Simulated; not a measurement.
# Ga2AsP (R3m): single point with PBE

Aim: the single point of Ga2AsP with PBE.

Everything below comes from runs of the program. Logs are shortened: lines on timing, memory, paths and dates and some standing lists are left out, and cuts for length are marked.

**1. The structure**

It takes space group R3m (No. 160, trigonal). The conventional cell has a = 3.930 Å, b = 3.930 Å, c = 19.252 Å, α = 90.00°, β = 90.00°, γ = 120.00°. As (site symmetry 3m) has 4 Ga at 2.42 to 2.45 Å as nearest neighbours. Around Ga (site symmetry 3m) lie 1 P at 2.36 Å and 3 As at 2.42 Å. Around Ga (site symmetry 3m) lie 3 P at 2.39 Å and 1 As at 2.45 Å. Around P (site symmetry 3m) lie 4 Ga at 2.36 to 2.39 Å.

The cell comes from a database or a generator and needn't be the stable form of this composition.

**2. Single point, PBE**

The input, input.yaml:

```yaml
crystal:
  lattice:
    - [1.965109438, 1.134556463, 6.4172648725]
    - [-1.965109438, 1.134556463, 6.4172648725]
    - [0.0, -2.269112926, 6.4172648725]
  atoms:
    - { symbol: As, position: [0.87506653, 0.87506653, 0.87506653] }
    - { symbol: Ga, position: [0.49750896, 0.49750896, 0.49750896] }
    - { symbol: Ga, position: [0.0024443, 0.0024443, 0.0024443] }
    - { symbol: P, position: [0.37498022, 0.37498022, 0.37498022] }
kpoints:
  mp_grid: { grid: [5, 5, 5] }
scf:
  occupations: { method: fermi_dirac, width: 0.03 }
hamiltonian:
  xc: pbe
  pseudopotentials: { kind: all_electron, lapw: { basis_error: 0.002 } }
output:
  forces: true
  stress: true
  eigenvalues: true
```

Potentials or basis: all-electron LAPW, scalar-relativistic.

Run with:

```bash
dft run input.yaml --threads 2 --pin off --max-ram 6144MiB --backend cpu --events-out ev --progress --plain --runs-dir out
```

Log:

```text
Warning: RAYON_NUM_THREADS=2 ignored (pool sized by the plan → 2); use --threads N
LAPW: plane waves up to 8.854 Å⁻¹, error target 2.0e-3 eV per atom; small_component_spin mean_spin; P in spheres of 1.137 Å, 13 of its electrons in bands, Dirac shells []; Ga in spheres of 1.222 Å, 21 of its electrons in bands, Dirac shells []; As in spheres of 1.201 Å, 23 of its electrons in bands, Dirac shells [] (how accurate: hamiltonian.pseudopotentials.lapw.basis_error, Limitations)
Engine: dft, aarch64-unknown-linux-gnu
Pseudopotentials: kind: all_electron
Pseudopotential: As, LAPW, valence charge 23, lapw/all_electron/scalar/gaussian/As, Koelling and Harmon's equation, gaussian nucleus
Pseudopotential: Ga, LAPW, valence charge 21, lapw/all_electron/scalar/gaussian/Ga, Koelling and Harmon's equation, gaussian nucleus
Pseudopotential: P, LAPW, valence charge 13, lapw/all_electron/scalar/gaussian/P, Koelling and Harmon's equation, gaussian nucleus
Functional definition: PBE
  parameter kappa = 0.804
  parameter beta = 0.06672455060314922
  exchange = pbe_x(kappa = kappa, mu = beta*pi^2/3)
  correlation = pbe_c(beta = beta)
Crystal: 4 atoms, lattice volume = 85.845 Å³
Basis set: ecut = 298.69610187804915 eV, 1033 PW (Γ), FFT grids on a1−a3, a2−a3, a3, exchange–correlation at level 2
Bands: 47, of which v1, the nominal top of the filled ones, is band 39 counted from 1 (38 counted from 0)
Symmetry: 6 space group operations
Space group: R3m (ITA 160), of the structure as read, at distance tolerance 4.4e-5 Å
k-points: 19 of 125 (time reversal used)
Non-local potential: As, projectors of the file, none
Non-local potential: Ga, projectors of the file, none
Non-local potential: P, projectors of the file, none
Initial density: superposition of atomic densities (chi_scale 0.1, normalization cell, long waves kept (reshape's long-wave potential 0.07 eV rms))
Initial wavefunctions: plane waves of lowest kinetic energy (no species holds an atomic orbital)
Functional: x = pbe(κ = 0.804, μ = 0.2195149727645171), c = pbe(β = 0.06672455060314922)
iter 1 solved again at ethr=1.90e-3 eV; its pass at ethr=1.00e-1 eV (dr2=1.48e0 eV) is discarded
SCF iter   1: F=—  HF=-176634.471320 eV  |F-HF|=—  |Δ(HF+E_count)|=         —  Δρ=3.52e-2  dr2=1.49e0  ethr=1.90e-3  ⟨swp⟩=2.0  Hψ=5694  notcnv=0
preconditioner: auto → Resta (q_TF=auto, 2.685 Å⁻¹)  ε∞=3.6  [insulator: Δε(μ)=1.220 eV  Ē_g=15.033 eV  σ=0.030 eV  W_gap=1.00  n_scr=28 (ndim 8)  ℏωp=24.0 eV  f_vac=0.062  D(μ)=0.00/eV (n_scr^D=0)  ε∞_Penn≈3.6]
SCF iter   2: F=—  HF=-176634.115196 eV  |F-HF|=—  |Δ(HF+E_count)|=   3.56e-1  Δρ=1.92e-2  dr2=4.13e-1  ethr=1.90e-3  ⟨swp⟩=2.0  Hψ=2629  notcnv=0
SCF iter   3: F=—  HF=-176634.066942 eV  |F-HF|=—  |Δ(HF+E_count)|=   4.83e-2  Δρ=8.50e-3  dr2=9.08e-2  ethr=5.29e-4  ⟨swp⟩=2.0  Hψ=2628  notcnv=0
SCF iter   4: F=—  HF=-176634.036475 eV  |F-HF|=—  |Δ(HF+E_count)|=   3.05e-2  Δρ=3.26e-3  dr2=1.64e-2  ethr=1.16e-4  ⟨swp⟩=2.1  Hψ=2630  notcnv=0
iter 5 solved again at ethr=1.78e-6 eV; its pass at ethr=2.11e-5 eV (dr2=1.39e-3 eV) is discarded
SCF iter   5: F=—  HF=-176634.036871 eV  |F-HF|=—  |Δ(HF+E_count)|=         —  Δρ=9.94e-4  dr2=1.39e-3  ethr=1.78e-6  ⟨swp⟩=2.0  Hψ=4453  notcnv=0
the basis was enlarged: its passes take 121.3 KiB over the memory plan, 2 of 2 planned eigensolver slots
SCF iter   6: F=—  HF=-176634.038194 eV  |F-HF|=—  |Δ(HF+E_count)|=   1.32e-3  Δρ=4.00e-4  dr2=1.65e-4  ethr=1.78e-6  ⟨swp⟩=3.0  Hψ=2649  notcnv=0
SCF iter   7: F=—  HF=-176634.038510 eV  |F-HF|=—  |Δ(HF+E_count)|=   3.16e-4  Δρ=9.75e-5  dr2=1.08e-5  ethr=2.11e-7  ⟨swp⟩=3.0  Hψ=2634  notcnv=0
SCF iter   8: F=—  HF=-176634.038510 eV  |F-HF|=—  |Δ(HF+E_count)|=   2.88e-7  Δρ=4.64e-5  dr2=1.89e-6  ethr=1.39e-8  ⟨swp⟩=3.0  Hψ=2628  notcnv=0
SCF iter   9: F=—  HF=-176634.038517 eV  |F-HF|=—  |Δ(HF+E_count)|=   7.07e-6  Δρ=1.40e-5  dr2=2.33e-7  ethr=2.42e-9  ⟨swp⟩=3.0  Hψ=2633  notcnv=0
SCF iter  10: F=—  HF=-176634.038517 eV  |F-HF|=—  |Δ(HF+E_count)|=   4.38e-7  Δρ=1.02e-5  dr2=7.08e-8  ethr=2.99e-10  ⟨swp⟩=3.0  Hψ=2616  notcnv=0
SCF iter  11: F=-176634.038517 eV  HF=-176634.038517 eV  |F-HF|=3.07e-8  |Δ(HF+E_count)|=   3.18e-7  Δρ=3.33e-6  dr2=1.01e-8  ethr=9.08e-11  ⟨swp⟩=3.0  Hψ=2629  notcnv=0
SCF 1 converged in 11 iterations: F = -176634.038517 eV  dr2 = 1.01e-8
SCF converged after 11 iterations
Free energy (F): -176634.038517 eV
Harris-Foulkes:  -176634.038517 eV  (|F-HF|=3.07e-8)
Internal energy: -176634.038517 eV  (E = F + TS)
E sigma→0 (E₀):  -176634.038517 eV
Fermi energy:    9.536012 eV
--- Per-component energies (eV) ---
  E_band       = -3914.999705
  E_kinetic    = 180123.935540
  E_xc         = -7034.332190
  E_electrostatic = -349723.641867  (all electrons and nuclei)
  E_smearing   = -0.000000  (= −TS)
  E_closure    = 0.000000  (closes the sum)
  E_atoms      = -176616.772295  (free atoms, spherical and without spin; not in F)
  Σ components = -176634.038517   (vs F -176634.038517, Δ=0.00e0)
  Basis errors (estimates in eV, not in F): energy 6.7e-4 per atom: plane waves 6.0e-4 (3.6e-4 summed), levels above the bands 1.1e-99, relativity 9.3e-8, radial functions 7.2e-5, core shells 8.5e-11; eigenvalues (radial functions only) 1.6e-6; not estimated: angular momenta, meshes, grids; target (lapw.basis_error) 2.0e-3; muffin-tin radii P 1.137 Å, Ga 1.222 Å, As 1.201 Å
--- Forces (eV/Å), atoms counted from 1 ---
  atom   1  As    -0.00000000    -0.00000000     0.03707427
  atom   2  Ga     0.00000000     0.00000000    -0.03434908
  atom   3  Ga     0.00000000     0.00000000     0.02783243
  atom   4  P     -0.00000000    -0.00000000    -0.03055486
  max |Σ_I F_I| component: 2.76e-6 eV/Å
--- Stress (GPa, compression-positive) ---
        2.793203       0.000000       0.000000
        0.000000       2.793203       0.000000
        0.000000       0.000000       2.469395
  P = ⅓ Tr σ = 2.6853 GPa (26.853 kbar)
--- Band table (eV; the first three rows and the last of 19) ---
  k-point 0: bands = ["-175.5546", "-159.0494", "-134.6242", "-134.4709", "-118.9342", "-118.9231", "-118.9231", "-109.5268", "-109.5268", "-109.5254", "-85.3637", "-85.3516", "-85.3516", "-85.2050", "-85.2050", "-85.1975", "-25.9830", "-25.9771", "-25.9771", "-25.9664", "-25.9664", "-5.8489", "-5.7851", "-5.7851", "-5.7154", "-5.7154", "-5.6886", "-5.6375", "-5.6375", "-5.5652", "-5.5652", "-3.6594", "-1.7323", "2.3141", "7.7280", "7.7280", "8.9194", "9.0277", "9.0277", "10.0226", "10.2882", "12.6939", "12.6939", "12.7839", "13.6564", "13.6564", "16.8995"]
  k-point 1: bands = ["-175.5546", "-159.0494", "-134.6242", "-134.4709", "-118.9342", "-118.9231", "-118.9231", "-109.5268", "-109.5268", "-109.5254", "-85.3637", "-85.3516", "-85.3516", "-85.2050", "-85.2050", "-85.1975", "-25.9827", "-25.9772", "-25.9769", "-25.9664", "-25.9659", "-5.8508", "-5.7981", "-5.7743", "-5.7204", "-5.7120", "-5.6904", "-5.6433", "-5.6277", "-5.5716", "-5.5646", "-3.2160", "-1.4495", "2.5431", "5.7059", "6.2930", "7.2757", "8.1630", "8.1876", "11.3982", "11.7580", "12.4718", "13.7223", "13.9272", "14.3434", "14.9152", "16.7364"]
  k-point 2: bands = ["-175.5546", "-159.0494", "-134.6242", "-134.4709", "-118.9342", "-118.9231", "-118.9231", "-109.5268", "-109.5268", "-109.5254", "-85.3637", "-85.3516", "-85.3516", "-85.2050", "-85.2050", "-85.1975", "-25.9822", "-25.9775", "-25.9767", "-25.9664", "-25.9651", "-5.8658", "-5.8105", "-5.7598", "-5.7279", "-5.7036", "-5.7035", "-5.6347", "-5.6148", "-5.5805", "-5.5601", "-2.0716", "-1.0987", "2.4709", "3.5818", "5.0931", "6.5333", "6.7516", "7.2742", "11.0935", "11.5977", "13.2339", "14.4119", "14.7862", "15.4157", "16.1478", "16.3120"]
  k-point 18: bands = ["-175.5546", "-159.0494", "-134.6242", "-134.4709", "-118.9342", "-118.9231", "-118.9231", "-109.5268", "-109.5268", "-109.5254", "-85.3637", "-85.3516", "-85.3516", "-85.2050", "-85.2050", "-85.1975", "-25.9827", "-25.9773", "-25.9769", "-25.9664", "-25.9659", "-5.8479", "-5.7998", "-5.7732", "-5.7215", "-5.7113", "-5.6946", "-5.6416", "-5.6295", "-5.5716", "-5.5647", "-2.6783", "-2.3669", "4.2674", "4.7973", "6.2831", "7.1795", "7.2250", "8.2504", "11.2879", "11.9801", "12.6115", "13.9326", "13.9451", "14.5513", "15.1674", "15.3831"]
```

Run time: 22 s. Hardware: 2 threads of Arm Neoverse V2, shared host; peak memory 0.42 GiB.

What came out:

* Free energy: -176634.0385 eV
* Pressure: 2.7 GPa
* Largest force: 0.037 eV/Å
* Band gap on the k mesh: 0.99 eV, direct

Forces on the atoms (eV/Å):
```
As   0.000  0.000  0.037
Ga   0.000  0.000 -0.034
Ga   0.000  0.000  0.028
P    0.000  0.000 -0.031
```

Caveat: an odd mesh through Γ misses points on the zone boundary, where band edges often lie.
